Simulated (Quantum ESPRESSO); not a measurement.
Crystal: Sb2Ru.

```
CELL_PARAMETERS angstrom
5.95140 0.00000 0.00000
0.00000 6.67430 0.00000
0.00000 0.00000 3.17900
ATOMIC_POSITIONS crystal
Sb 0.31880 0.85900 0.50000
Sb 0.68120 0.14100 0.50000
Sb 0.81880 0.64100 0.00000
Sb 0.18120 0.35900 0.00000
Ru 0.50000 0.50000 0.50000
Ru 0.00000 0.00000 0.00000
```

Base run:

- Program: Quantum ESPRESSO 7.5
- Functional: LDA
- Potentials or basis: GBRV 1.5 LDA
- Cutoff: 612 eV
- Density cutoff: 4898 eV
- k mesh: 5 × 4 × 8
- Occupations: fermi-dirac, width 0.05 eV
- Spin: no spin polarisation

Its results: band gap on the k mesh 0.15 eV, indirect (least direct gap 0.49 eV); pressure -2.8 GPa; largest force 0.182 eV/Å.

**Question.** The run is repeated on the same cell with these changes: functional from LDA to PBEsol; potentials or basis from GBRV 1.5 LDA to GBRV 1.5 PBEsol. What comes out?

**Answer.** Band gap on the k mesh 0.14 eV, indirect (least direct gap 0.49 eV); pressure -0.3 GPa; largest force 0.168 eV/Å.

Caveats: spin-orbit coupling is left out, which moves the levels of the heavy elements; the mesh misses the band edges, which the band path finds closer together.

Wall times with 6 atoms in the input: LDA band structure, 2.5 min; PBEsol band structure, 2.6 min. They ran on 2 MPI ranks of Intel Xeon 6975P-C (Granite Rapids). Each time covers all that its run computed. The hosts were shared, so the times are rough.
